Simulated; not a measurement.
## Compressing BaLiF₃: a fit and a missing row

BaLiF₃, Pm-3m, a = 4.035 Å. The structure is a Materials Project entry; whether it is the stable form wasn't checked. The program: PBE, PAW, 420 eV, Γ-centred 6×6×6 mesh on 5 atoms, Gaussian smearing 0.02 eV; no spin polarisation. Symmetry fixes shape and atoms, so the cell is only scaled; pressure is positive in compression.

| V (Å³/atom) | P (GPa) |
| --- | --- |
| 11.560 | 11.78 |
| 11.954 | 8.05 |
| 12.348 | ? |
| 12.742 | 2.27 |
| 13.136 | 0.04 |
| 13.530 | -1.84 |
| 13.924 | -3.43 |
| 14.450 | -5.17 |

Problem. Take V0 = 13.136 Å³/atom, count pressures from its P0 = 0.04 GPa, fit the third-order Birch–Murnaghan form to the other rows, and predict the missing pressure.

Solution. With the Eulerian strain f = ½[(V0/V)^(2/3) − 1] and y = (P − P0)/[3f(1 + 2f)^(5/2)], the form is the line y = B0 + 1.5 B0 (B0′ − 4) f. Rows (f, y): 0.04447, 71.1; 0.03244, 70.3; 0.01025, 68.9; -0.00975, 67.5; -0.01905, 66.9; -0.03079, 66.1. Means f = 0.004595, y = 68.467; Σ(Δf)² = 0.004414, ΣΔfΔy = 0.2932; the slope is their ratio. y = 68.16 + 66.41 f GPa, so B0 = 68.2 GPa and B0′ = 4 + 2 × (66.41)/(3 × 68.16) = 4.65. At V = 12.348, f = 0.02105, y = 69.56 and P = 4.91 GPa. The run gave 4.91 GPa, the same to the digits shown.

Symmetry holds off the tilts and polar distortions that many cubic perovskites undergo.

Wall-clock times with 5 atoms in the input, where recorded: PBE single point (7 runs), 1.8 to 2.2 s each; PBE cell relaxation, 12 s. They ran on one thread of Arm Neoverse V1. Launch command: `dft run input.yaml --threads 1 --pin off --max-ram 2560MiB --backend cpu --events-out ev --progress --plain --runs-dir out`. The times give a sense of scale, and aren't a controlled comparison. The hosts were shared, and the program was a development build.
